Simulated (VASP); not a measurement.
A run of VASP 6.6.1 is set up as follows.

The input INCAR:

```
SYSTEM = GaP
PREC     = Accurate       ! precision mode
ENCUT    = 600            ! plane-wave cutoff, eV
EDIFF    = 1E-8           ! SCF threshold, eV
ISMEAR   = 0              ! smearing method
SIGMA    = 0.1            ! smearing width, eV
LREAL    = .False.        ! projectors in reciprocal space
LASPH    = .True.         ! aspherical terms in the spheres
NELM     = 100            ! most SCF steps
ALGO     = Normal         ! electronic algorithm
ISIF     = 2              ! what is computed and relaxed
LWAVE    = .False.        ! write WAVECAR
LCHARG   = .False.        ! write CHGCAR
GGA      = RP             ! functional
LEPSILON = .True.         ! dielectric tensor by DFPT
```

Contents of GaP.cif:

```cif
data_GaP
_cell_length_a 3.88603035
_cell_length_b 6.73080201
_cell_length_c 6.81095166
_cell_angle_alpha 70.76698588
_cell_angle_beta 89.99999992
_cell_angle_gamma 89.99999987
_space_group_name_H-M_alt 'P1'
_space_group_name_Hall 'P 1'
_space_group_IT_number 1
loop_
_space_group_symop_operation_xyz
'x,y,z'
loop_
_atom_site_label
_atom_site_type_symbol
_atom_site_symmetry_multiplicity
_atom_site_Wyckoff_symbol
_atom_site_fract_x
_atom_site_fract_y
_atom_site_fract_z
_atom_site_occupancy
Ga1 Ga 1 a 0.4947558700 0.0676806400 0.3070268000 1
Ga2 Ga 1 a 0.0036371500 0.5624894700 0.3016468500 1
Ga3 Ga 1 a 0.5027381800 0.9377793500 0.6955411500 1
Ga4 Ga 1 a 0.9922386200 0.4314096700 0.6984201200 1
P1 P 1 a 0.5006050500 0.4416179400 0.1726552300 1
P2 P 1 a 0.0000893500 0.9425948700 0.1724105900 1
P3 P 1 a 0.5055101400 0.5571258900 0.8265567600 1
P4 P 1 a 0.0004256400 0.0593021600 0.8257425000 1
```

File KPOINTS:

```
Automatic mesh
0
Gamma
  5 3 3
  0 0 0
```

Contents of POSCAR:

```
Ga P 
 1.0000000000000000
     3.8860303500000000    0.0000000000000000    0.0000000000000000
     0.0000000152717066    6.7308020099999997    0.0000000000000000
     0.0000000095098840    2.2436006713051762    6.4308101000243907
 Ga  P  
   4   4
Cartesian
  1.9226363306140428  1.1443905223387665  1.9744310464181685
  0.0141340867463032  4.4627803304369280  1.9398336096205424
  1.9536558465197698  7.8725237249768680  4.4728930524025801
  3.8558694049923723  4.4707089240544784  4.4914071617562472
  1.9453664260494583  3.3598123081364086  1.1103129969060341
  0.0003472328464095  6.7312399610758096  1.1087397635231642
  1.9644277626414710  5.6043673618428711  5.3154295604514363
  0.0016540587165345  2.2517875250505561  5.3101932090193911
```

Potentials or basis: VASP PAW PBE potentials, release 64 (Ga_d_GW, P_GW).

Run with:

```console
$ ase convert -i cif -o vasp GaP.cif POSCAR
$ cat potpaw_PBE.64/Ga_d_GW/POTCAR potpaw_PBE.64/P_GW/POTCAR > POTCAR
$ mpirun -np 1 vasp_std > vasp.out
```

What does it give for the electronic dielectric tensor (diagonal)?

13.83, 13.61, 18.00.

Predict the Born charges (mean of the diagonal).

Ga +1.66, +1.67, +1.70, +1.63; P -1.65, -1.68, -1.66 e.

What does it give for the band gap on the k mesh?

0.96 eV.

Born effective charge tensors (e):
atom 1, Ga
```
 1.92  0.00 -0.01
-0.02  1.60  0.03
-0.03  0.03  1.46
```
atom 2, Ga
```
 1.87  0.00  0.00
 0.02  1.63 -0.07
 0.03 -0.10  1.50
```
atom 3, Ga
```
 1.89  0.01  0.00
-0.02  1.70 -0.06
-0.01 -0.08  1.50
```
atom 4, Ga
```
1.88 0.02 0.03
0.05 1.51 0.03
0.09 0.01 1.49
```
atom 5, P
```
-1.88 -0.01  0.01
-0.02 -1.56  0.03
-0.01  0.05 -1.52
```
atom 6, P
```
-1.88  0.03  0.02
 0.04 -1.66  0.00
 0.03  0.02 -1.50
```
atom 7, P
```
-1.88 -0.05 -0.04
-0.07 -1.63  0.00
-0.10  0.06 -1.49
```
atom 8, P
```
-1.91  0.00 -0.01
 0.02 -1.60  0.04
 0.00  0.01 -1.45
```

Caveat: an odd mesh through Γ misses points on the zone boundary, where band edges often lie.

Run time: the VASP run behind this (8 atoms in its input) took 43 min (wall time) on one MPI rank of Intel Xeon 6975P-C (Granite Rapids). The host was shared, so the time is rough.
